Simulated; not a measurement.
# Strain response of TiGa₃

All numbers below come from DFT r2SCAN, scalar-relativistic, plane waves, PAW. Settings: 500 eV cutoff, 10×10×4 k-mesh, Gaussian smearing of 0.10 eV, no spin polarisation.

Reference structure (relaxed):

```
Ti Ga
1.0
     3.76143    0.00000    0.00000
     0.00000    3.76143    0.00000
     0.00000    0.00000    8.73248
Ti Ga
2 6
Direct
  0.00000 0.00000 0.00000
  0.50000 0.50000 0.50000
  0.50000 0.50000 0.00000
  0.00000 0.50000 0.25000
  0.50000 0.00000 0.25000
  0.00000 0.00000 0.50000
  0.50000 0.00000 0.75000
  0.00000 0.50000 0.75000
```

Deformation: uniaxial strain along c, with the lengths of a and b and the atoms relaxed and the angles held, all within the symmetry that the strain leaves. Energies are extrapolated to zero smearing.

| strain (%) | ΔE (meV/atom) | a (Å) | b (Å) | c (Å) |
| --- | --- | --- | --- | --- |
| -2.0 | 3.7 | 3.775 | 3.775 | 8.558 |
| -1.0 | 0.9 | 3.768 | 3.768 | 8.645 |
| +0.0 | 0.0 | 3.761 | 3.761 | 8.732 |
| +1.0 | 0.9 | 3.755 | 3.755 | 8.820 |
| +2.0 | 3.5 | 3.749 | 3.749 | 8.907 |

Task: What stiffness (1/V) d²E/dε² at zero strain does a cubic fit over all points give?

Result: A cubic fit gives (1/V) d²E/dε² = 187 GPa at zero strain (Young's modulus along this axis, angles held).

Task: How does the free axis a answer a small strain?

Result: Between the innermost points its strain is -0.17 times the applied one.

Wall-clock times with 8 atoms in the input, where recorded: r2SCAN single point, 30 s on one thread of Intel Xeon 6975P-C (Granite Rapids); r2SCAN cell relaxation (4 runs), 3.2 to 3.8 min each on one thread of Intel Xeon Platinum 8259CL (Skylake/Cascade Lake). Each time covers all that its run computed. The hosts were shared with other jobs. The program was a development build.
